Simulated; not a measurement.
The system is HgSe.

```
Hg Se
1.0
     0.00000    3.03900    3.03900
     3.03900    0.00000    3.03900
     3.03900    3.03900    0.00000
Hg Se
1 1
Direct
  0.00000 0.00000 0.00000
  0.75000 0.75000 0.75000
```

```yaml
Program: an electronic-structure code
Task: relaxation of cell and atoms
Functional: PBE-LDA
Potentials_or_basis: all-electron LAPW, relativistic spinors
Basis_error_allowed: 0.0005 eV/atom
k_mesh: 6 × 6 × 6
Occupations: fermi-dirac, width 0.1 eV
Spin: spin-orbit coupling, no magnetisation
```

At the start: volume 28.07 Å³/atom.

Q: Where does the relaxation end?

A: Over 5 steps the energy falls by 159.9 meV/atom and the volume is 34.35 Å³/atom (+22.4 %); space group F-43m (No. 216, to 0.05 Å).

The path:
```tsv
step	energy change (eV)	largest force (eV/Å)	volume (Å³)
1	0.0000	0.0000	56.13
2	-0.2962	0.0000	64.75
3	-0.3174	0.0000	67.39
4	-0.3198	0.0000	68.69
5	-0.3198	0.0000	68.69
```

Final structure:
```yaml
crystal:
  lattice:
    - [0.00000, 3.25056, 3.25056]
    - [3.25056, 0.00000, 3.25056]
    - [3.25056, 3.25056, 0.00000]
  atoms:
    - { symbol: Hg, position: [0.00000, 0.00000, 0.00000] }
    - { symbol: Se, position: [0.75000, 0.75000, 0.75000] }
```

Caveat: the volume moved by over 15 %; the volume moved by +22 % from the deposited cell, more than functionals usually miss.

Time and hardware: the PBE-LDA cell relaxation with spin-orbit coupling behind this (2 atoms in its input) took 4.3 min of wall time on one thread of Arm Neoverse V2, with a peak memory of 0.54 GiB. Command: `dft run input.yaml --threads 1 --pin off --max-ram 2560MiB --backend cpu --events-out ev --progress --plain --runs-dir out`. The host was shared, so the time is rough. The program was a development build.
